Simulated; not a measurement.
## BaAu2 under changes of volume

One of the cells (27.441 Å³/atom); the others are scaled copies at fixed shape and fractional positions:

```
CELL_PARAMETERS angstrom
4.80400 0.00000 0.00000
-2.40200 4.16039 0.00000
0.00000 0.00000 4.11900
ATOMIC_POSITIONS crystal
Au 0.66667 0.33333 0.50000
Au 0.33333 0.66667 0.50000
Ba 0.00000 0.00000 0.00000
```

```yaml
Program: an electronic-structure code
Functional: PBE
Potentials_or_basis: built-in PAW
Cutoff: "420 eV (not typed: the program's choice for these potentials)"
k_mesh: 7 × 7 × 7
Occupations: fermi-dirac, width 0.05 eV
Spin: no spin polarisation
```

```csv
volume (Å³/atom),energy over the lowest point (meV/atom),pressure (GPa)
25.795,?,?
26.344,46.72,6.1
26.893,28.54,4.5
27.441,15.24,3.2
27.990,6.34,2.0
28.539,1.40,0.9
29.088,0.00,-0.1
```

Problem. What does the run at 25.795 Å³/atom give?

Solution. Energy over the lowest point 70.32 meV/atom; pressure 7.7 GPa.

Worked out: A Birch-Murnaghan fit of order 3 (a polynomial in V^(-2/3)) to the other rows has its minimum at 29.04 Å³/atom with B0 = V·E''(V) = 50 GPa and B' = 4.6 at fixed shape and positions, which overstates the stiffness. It gives 70.37 meV/atom at 25.795 Å³/atom, against the run's 70.32, and -dE/dV = 7.8 GPa, against 7.7.

Energies are extrapolated to zero smearing.

Timing: 7 timed runs behind this (PBE single point; inputs of 3 atoms) took 4 to 5.8 s of wall time each (median 4.5 s), on 2 threads of Arm Neoverse N1. Launch command: `dft run input.yaml --threads 2 --pin off --max-ram 5120MiB --backend cpu --events-out ev --progress --plain --runs-dir out`. The hosts were shared with other jobs. The program was a development build.
